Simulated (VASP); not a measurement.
Here is a VASP 6.6.1 calculation.

INCAR

```
ALGO = Normal
EDIFF = 1E-7
ENCUT = 520
GGA = PE
ISIF = 2
ISMEAR = -1
LASPH = True
LCHARG = False
LREAL = False
LWAVE = False
NBANDS = 64
NELM = 60
PREC = Accurate
SIGMA = 0.05
```

KPOINTS

```
k-points
0
Gamma
  9 9 1
```

Contents of POSCAR:

```
MoSe2
1.0
    3.3211509288      0.0000000000      0.0000000000
   -1.6605754644      2.8762010742      0.0000000000
    0.0000000000      0.0000000000     36.0444960177
Mo Se
4 8
Direct
    0.3333333333      0.6666666667      0.0944356100
    0.3333333333      0.6666666667      0.7174576900
    0.6666666667      0.3333333333      0.2825423100
    0.6666666667      0.3333333333      0.9055643900
    0.6666666667      0.3333333333      0.0485354700
    0.6666666667      0.3333333333      0.6716169100
    0.3333333333      0.6666666667      0.2366364000
    0.3333333333      0.6666666667      0.8596656100
    0.6666666667      0.3333333333      0.1403343900
    0.6666666667      0.3333333333      0.7633636000
    0.3333333333      0.6666666667      0.3283830900
    0.3333333333      0.6666666667      0.9514645300
```

Potentials or basis: VASP PAW PBE potentials, release 64 (Mo_sv, Se).

Command:

```console
$ cat potpaw_PBE.64/Mo_sv/POTCAR potpaw_PBE.64/Se/POTCAR > POTCAR
$ mpirun -np 1 vasp_std > vasp.out
```

Q: Predict the largest force.

A: 0.296 eV/Å.

Q: Predict the band gap on the k mesh.

A: 1.18 eV, indirect (least direct gap 1.39 eV).

Forces in eV/Å, atoms in the order of the input:
```
Mo   0.000  0.000 -0.002
Mo   0.000  0.000  0.010
Mo   0.000  0.000 -0.010
Mo   0.000  0.000  0.002
Se   0.000  0.000 -0.237
Se   0.000  0.000 -0.296
Se   0.000  0.000 -0.236
Se   0.000  0.000 -0.235
Se   0.000  0.000  0.235
Se   0.000  0.000  0.236
Se   0.000  0.000  0.296
Se   0.000  0.000  0.237
```

Timing: the PBE single point behind this (12 atoms in its input) needed 6.8 min (wall time) on one MPI rank of Intel Xeon 6975P-C (Granite Rapids). The host was shared with other jobs, which can slow a run.
